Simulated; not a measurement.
**Property card for CrB2**

Level of theory: DFT PBE, scalar-relativistic, plane waves, PAW.

Settings: cutoff 420 eV, Γ-centred mesh 18×18×14 on the computed 3-atom cell, Gaussian smearing of 0.10 eV; collinear spin from starting moments 1.1 0 0 μB.

The structure is relaxed at this level of theory with its symmetry kept. Whether it is the stable form of this composition wasn't checked.

```cif
data_structure
_symmetry_space_group_name_H-M 'P6/mmm'
_symmetry_Int_Tables_number 191
_cell_length_a 2.9585
_cell_length_b 2.9585
_cell_length_c 3.0296
_cell_angle_alpha 90.000
_cell_angle_beta 90.000
_cell_angle_gamma 120.000
_cell_volume 22.96
loop_
_atom_site_label
_atom_site_type_symbol
_atom_site_symmetry_multiplicity
_atom_site_Wyckoff_symbol
_atom_site_fract_x
_atom_site_fract_y
_atom_site_fract_z
_atom_site_occupancy
Cr1 Cr 1 a 0.00000 0.00000 0.00000 1
B1 B 2 d 0.33333 0.66667 0.50000 1
```

- Space group: P6/mmm (No. 191)
- Volume per atom: 7.65 Å³
- Formation energy from the elements' standard states (uncorrected): -0.340 eV/atom
- Kohn–Sham band gap: none (metal)
- Density of states at the Fermi level: 2.19 states/eV per cell
- Löwdin character within 0.5 eV of the Fermi level: Cr 3d 86 %, B 2p 12 %
- Bulk modulus: 234 GPa
- Its pressure derivative: 3.3
- Bader charges (e): Cr (1 in the cell) 1.04, B (2 in the cell) -0.52
- Total moment: 1.07 μB per cell
- Site moments (μB; atoms counted from 1 over the whole cell): Cr (atom 1) 1.00

Only this magnetic start was tried.

Run times: 11 of the runs behind this (inputs of 2 to 12 atoms) took 0.82 to 93 s of wall time each (median 31 s), on 1 to 8 threads of Arm Neoverse V1 or Intel Xeon 6975P-C (Granite Rapids), where recorded. Of these: PBE fixed-volume relaxation (7 runs), 29 to 53 s each on one thread; PBE cell relaxation, 93 s on one thread. The times give a sense of scale, and aren't a controlled comparison. Some hosts were shared, and the program was a development build.
